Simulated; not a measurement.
## Band alignment of van der Waals layers

Plane-wave DFT, PBE (D3 dispersion in the geometry where needed), scalar-relativistic PAW potentials, cutoff 420 eV, no spin-orbit coupling; no spin polarisation. Each layer was relaxed alone in vacuum; layers built from a prototype may never have been made or may have a lower form. Levels count down from the vacuum level.

| layer | valence top (eV) | conduction bottom (eV) |
| --- | --- | --- |
| ZrS₂ (P-3m1 as a slab) | 6.40 | 5.30 |
| GaSe (P-6m2 as a slab) | 5.83 | 3.78 |
| SnS₂ (P-3m1 as a slab) | 6.77 | 5.19 |
| P (Pmna as a slab) | 4.92 | 4.19 |

Line the vacuum levels up. What type is each pair, where do electrons and holes collect, and what gap is left across the pair?

| pair | type | electrons | holes | highest valence top to lowest conduction bottom (eV) |
| --- | --- | --- | --- | --- |
| ZrS₂ / GaSe | II (staggered) | ZrS₂ | GaSe | 0.53 |
| ZrS₂ / SnS₂ | I (straddling) | ZrS₂ | ZrS₂ | 1.10 |
| ZrS₂ / P | III (broken) | ZrS₂ | P | -0.38 |
| GaSe / SnS₂ | II (staggered) | SnS₂ | GaSe | 0.64 |
| GaSe / P | I (straddling) | P | P | 0.73 |
| SnS₂ / P | III (broken) | SnS₂ | P | -0.27 |

Electrons fall to the conduction band that lies deepest under vacuum, holes rise to the shallowest valence band. Type II parts the carriers (detectors, tunnel transistors once the gap left is small), type I gathers them (emitters), and in type III charge moves over until a dipole builds up, so the rule fails there. It holds best for weak coupling; no stack was computed, and quasiparticle corrections widen the gap of a free layer by about 1 eV or more. That can turn type III into II.

Spin-orbit coupling, left out, can lift the valence top by a tenth of an eV or more in selenides, tellurides and layers of other heavy elements.

Cost: about 6 core-minutes for the runs cited, on Intel Xeon 6975P-C (Granite Rapids), Intel Xeon Processor @ 2.70GHz (shared hosts).